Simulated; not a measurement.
Level of theory: DFT PBE, scalar-relativistic, plane waves, PAW. Settings: cutoff 420 eV, Γ-centred meshes no coarser than 0.19 Å⁻¹ for metals and 0.3 Å⁻¹ for insulators (2π included), Gaussian smearing.

These are static lattice energies at zero pressure. Only the structures computed here compete, so a lower one can exist. For metals, differences of a few meV/atom aren't resolved. Spin–orbit coupling is left out. No run is spin-polarised.

(1) Which of these relaxed structures of TiSiIr is the lowest in energy?
A.

```
Ti Si Ir
1.0
     3.63629    0.00000    0.00000
     0.00000    3.63629    0.00000
     0.00000    0.00000    6.55552
Ti Si Ir
2 2 2
Direct
  0.00000 0.00000 0.00000
  0.50000 0.50000 0.00000
  0.50000 0.00000 0.70564
  0.00000 0.50000 0.29436
  0.50000 0.00000 0.34391
  0.00000 0.50000 0.65609
```

B.

```
Ti Si Ir
1.0
     6.27448    0.00000    0.00000
     0.00000    3.87526    0.00000
     0.00000    0.00000    7.24411
Ti Si Ir
4 4 4
Direct
  0.02309 0.25000 0.17976
  0.52309 0.25000 0.32024
  0.97691 0.75000 0.82024
  0.47691 0.75000 0.67976
  0.77173 0.25000 0.62411
  0.27173 0.25000 0.87589
  0.22827 0.75000 0.37589
  0.72827 0.75000 0.12411
  0.15650 0.25000 0.56119
  0.65650 0.25000 0.93881
  0.84350 0.75000 0.43882
  0.34350 0.75000 0.06119
```

## Answers

(1) B. The Pnma (No. 62) one; the other lies 343 meV/atom higher.

Run times: 5 of the runs behind this (PBE cell relaxation) took 5.2 s to 13 min of wall time each (median 50 s), on 1 to 2 threads of various Arm Neoverse and Intel Xeon processors. Launch command of the longest: `dft run input.yaml --threads 1 --pin off --max-ram 2560MiB --backend cpu --events-out ev --progress --plain --runs-dir out`. The hosts were shared with other jobs. The program was a development build.
